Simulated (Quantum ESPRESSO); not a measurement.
The system is AlIr.

```
Ir Al
1.0
     2.99455    0.00000    0.00000
     0.00000    2.99455    0.00000
     0.00000    0.00000    2.99455
Ir Al
1 1
Direct
  0.50000 0.50000 0.50000
  0.00000 0.00000 0.00000
```

The cell comes from a database or a generator and needn't be the stable form of this composition.

Base run:

- Program: Quantum ESPRESSO 7.5
- Functional: LDA
- Potentials or basis: PseudoDojo 0.4.1 SR LDA standard
- Cutoff: 762 eV
- Density cutoff: 3048 eV
- k mesh: 9 × 9 × 9
- Occupations: fermi-dirac, width 0.05 eV
- Spin: no spin polarisation

Its results: band gap on the k mesh none (metal or under the smearing width); pressure -7.7 GPa.

**Question.** The run is repeated on the same cell with these changes: functional from LDA to PBEsol; potentials or basis from PseudoDojo 0.4.1 SR LDA standard to PseudoDojo 0.4.1 SR PBE standard; cutoff from 762 eV to 925 eV; density cutoff from 3048 eV to 3701 eV. What comes out?

**Answer.** Band gap on the k mesh none (metal or under the smearing width); pressure -0.7 GPa.

Caveats: spin-orbit coupling is left out, which moves the levels of the heavy elements; the potentials were made for another functional, which shifts forces and pressure (some runs).

Wall time of the runs with 2 atoms in the input: LDA band structure, 25 s; PBEsol band structure, 42 s. They ran on one thread of Arm Neoverse V1. Each time covers all that its run computed. The hosts were shared with other jobs, which can slow a run.
